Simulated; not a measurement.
## How the vibrations of SiC change with volume

Method: DFT PBE, scalar-relativistic, plane waves, PAW. Plane waves to 420 eV; Γ-centred k mesh 12×12×12; fixed occupations. No spin polarisation. Phonons by linear response, acoustic sum rule imposed.

Equilibrium structure at this level:
```
CELL_PARAMETERS angstrom
0.00000 2.18986 2.18986
2.18986 0.00000 2.18986
2.18986 2.18986 0.00000
ATOMIC_POSITIONS crystal
Si 0.00000 0.00000 0.00000
C 0.75000 0.75000 0.75000
```

Cells at 0.98 and 1.02 times the equilibrium volume were relaxed in shape and atoms as far as symmetry leaves them free; γ = −d ln ν / d ln V, modes matched by rank.

Q: Give the optical frequencies at Γ without the LO field (cm⁻¹) at the three volumes and the mode Grüneisen parameters.

A:
```json
{"0.98 V": "793", "V": "775", "1.02 V": "758", "γ": "1.13", "degeneracy": "3"}
```

Q: What pressures hold the two strained cells, and what bulk modulus follows?

A: 4.47 GPa at 0.98 V and -4.05 GPa at 1.02 V, so B = −dP/d ln V ≈ 213 GPa.

Q: How does the gap respond?

A: It is 1.35, 1.37 and 1.39 eV at 0.98, 1 and 1.02 V: dE_g/d ln V = 0.9 eV.

Q: And the dielectric constants (a third of the trace)?

A: ε∞: 6.95, 7.00, 7.06; ε0: 10.3, 10.4, 10.5, in order of rising volume.

Cost: 6 runs of about 1.3 core-minutes in all, on Intel Xeon Platinum 8488C (Sapphire Rapids) (shared hosts).